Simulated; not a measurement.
Take a crystal in which Cu has been replaced by Mn on all its sites, with the cell rescaled by a rough guess (in some cases also distorted within its space group) and nothing relaxed:

```
In Mn O
1.0
    -1.87524    1.87524    6.08940
     1.87524   -1.87524    6.08940
     1.87524    1.87524   -6.08940
In Mn O
2 1 4
Cartesian
  0.0000 0.0000 4.0150
  0.0000 0.0000 8.1638
  0.0000 0.0000 0.0000
  0.0000 1.8752 0.0000
  1.8752 0.0000 0.0000
  0.0000 1.8752 3.0447
  1.8752 0.0000 3.0447
```

Computed with DFT PBE, scalar-relativistic, plane waves, PAW.

Cutoff 420 eV; k points 14×14×14 on the computed 7-atom cell (Γ-centred); Gaussian smearing, width 0.10 eV; collinear spin from starting moments 0 0 2.91 0 0 0 0 μB.

Will this cell want to expand or contract, and how hard?

The pressure is 11.9 GPa (positive in compression), so the cell would expand.

Is it a metal on this mesh?

Yes, a band crosses the Fermi level.

What is its energy against the elements in their standard states?

-1.138 eV/atom at this unrelaxed geometry, with the elements in the same functional.

What moments result?

In1 0.00, In2 0.00, Mn3 2.67, O4 0.06, O5 0.06, O6 -0.01, O7 -0.01 μB.

The cell holds one magnetic atom, so it can only be ferromagnetic; an antiferromagnetic order may lie lower.

Cost: 1 run of about 2.9 core-minutes, on Arm Neoverse V2 (shared hosts).